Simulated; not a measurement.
HfOs: strain energy, fitted

HfOs, Pm-3m, a = 3.224 Å. The structure is a COD entry; whether it is the stable form wasn't checked. The program: PBEsol, PAW, 420 eV, Γ-centred 16×16×16 mesh on 2 atoms, Gaussian smearing 0.10 eV; no spin polarisation. Series: equal strain along all axes, cell held, atoms fixed by symmetry; x is the strain in per cent. y is the free energy over the unstrained cell, V0 = 16.758 Å³/atom.

| x (%) | y (meV/atom) |
| --- | --- |
| -4.5 | ? |
| -3.0 | 112.28 |
| -1.5 | 26.98 |
| 0.0 | 0.00 |
| 1.5 | 23.95 |
| 3.0 | 91.88 |
| 4.5 | 197.69 |

Task: Fit y = c2 x² + c3 x³ to the other rows, turn c2 into a modulus, and predict the missing energy.

Result: Least squares on the rows shown. y = 11.374 x² − 0.36132 x³. In eV per unit strain² c2 is 113.7; the stiffness is B for this strain (E = 9/2 B V0 ε², shape held): 2 × 113.7 × 160.2 / (9 × 16.758) = 242 GPa. At x = -4.5 the fit asked for gives 263.25 meV/atom. The run gave 264.36 meV/atom, so the fit is 1.11 meV/atom too low, 0.42 % of the span of the series, against an rms of 0.41 meV/atom on the fitted rows. The row lies outside the fitted range. With a term in x⁴ added, a fit to the same known rows predicts 266.59 meV/atom, which misses by about as much or more on the other side: the known rows don't fix the higher terms.

Spin–orbit coupling is left out, which can shift energies with elements as heavy as these.

Timing: 7 of the runs behind this (PBEsol single point; inputs of 2 atoms) took 5.6 to 8.9 s of wall time each (median 6.7 s), on one thread of Arm Neoverse V1 or Intel Xeon Platinum 8375C (Ice Lake). Launch command: `dft run input.yaml --threads 1 --pin off --max-ram 2560MiB --backend cpu --events-out ev --progress --plain --runs-dir out`. The hosts were shared, so the times are rough. The program was a development build.
